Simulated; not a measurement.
## An elastic constant from a strain scan in HfO₂

Computed with an electronic-structure code, DFT PBE, scalar-relativistic, plane waves, PAW. The runs took a 420 eV cutoff, a Γ-centred 8×8×8 mesh and Gaussian smearing (0.05 eV). Spin–orbit coupling is left out, which can shift energies with elements as heavy as these. No spin polarisation. Energies are free energies at this smearing, counted from the undisturbed cell; pressure is positive in compression.

Zero of the scan (relaxed at this level; this fluorite-type form isn't the usual structure):

```
CELL_PARAMETERS angstrom
0.00000 2.54881 2.54881
2.54881 0.00000 2.54881
2.54881 2.54881 0.00000
ATOMIC_POSITIONS crystal
Hf 0.00000 0.00000 0.00000
O 0.25000 0.25000 0.25000
O 0.75000 0.75000 0.75000
```

The cell is strained by ε times the Voigt pattern (0, 0, 0, 1, 0, 0) (xx, yy, zz, yz, xz, xy; engineering shear) with fractional coordinates fixed. The cell holds 3 atoms in V0 = 33.12 Å³. The stress column is τ = (1/V0) dE/dε, got from the stress tensor σ (compression positive) at each point as −det(1 + εP) σ : P(1 + εP)⁻¹, with P the pattern as a tensor.

```
      ε  ΔE (meV/atom)  τ (GPa)
-0.0350          3.706   -3.106
-0.0300          2.732   -2.656
-0.0250          1.897   -2.209
-0.0200          1.217   -1.765
-0.0150          0.674   -1.323
-0.0100          0.303   -0.882
-0.0050          0.041   -0.440
 0.0000          0.000    0.000
 0.0050          0.041    0.440
 0.0100          0.303    0.882
 0.0150          0.674    1.323
 0.0200          1.217    1.765
 0.0250          1.897    2.209
 0.0300          2.732    2.656
 0.0350          3.706    3.106
 0.0400              ?        ?
```

Question: Which combination of elastic constants does this scan measure, and how large is it?

Answer: For small ε, τ = τ0 + Kε with K = pᵀCp, which for this pattern is C44 in the cubic axes. The parabola through τ at ε = -0.0050, 0 and 0.0050 has slope K = 88 GPa at zero. The energies per cell, E = NΔE, of the wider pair ε = ±0.0300 give K = 2[E(ε₊)/ε₊ − E(ε₋)/ε₋]/[(ε₊ − ε₋)V0] = 88 GPa, in agreement. These are clamped-ion values.

Question: Predict the withheld row at ε = 0.0400 from the harmonic law, and compare.

Answer: ΔE = V0(τ0 ε + Kε²/2)/N = 4.851 meV/atom and τ = 3.52 GPa. The calculation gives 4.863 meV/atom and 3.56 GPa, a miss of 0.2 % of the harmonic energy, so the harmonic law still holds here.

Forces appear on the atoms along this scan, and letting them relax would lower the energy and soften the response.

Cost: 9 runs of about 0.53 core-minutes in all, on Intel Xeon Platinum 8259CL (Skylake/Cascade Lake) (shared hosts).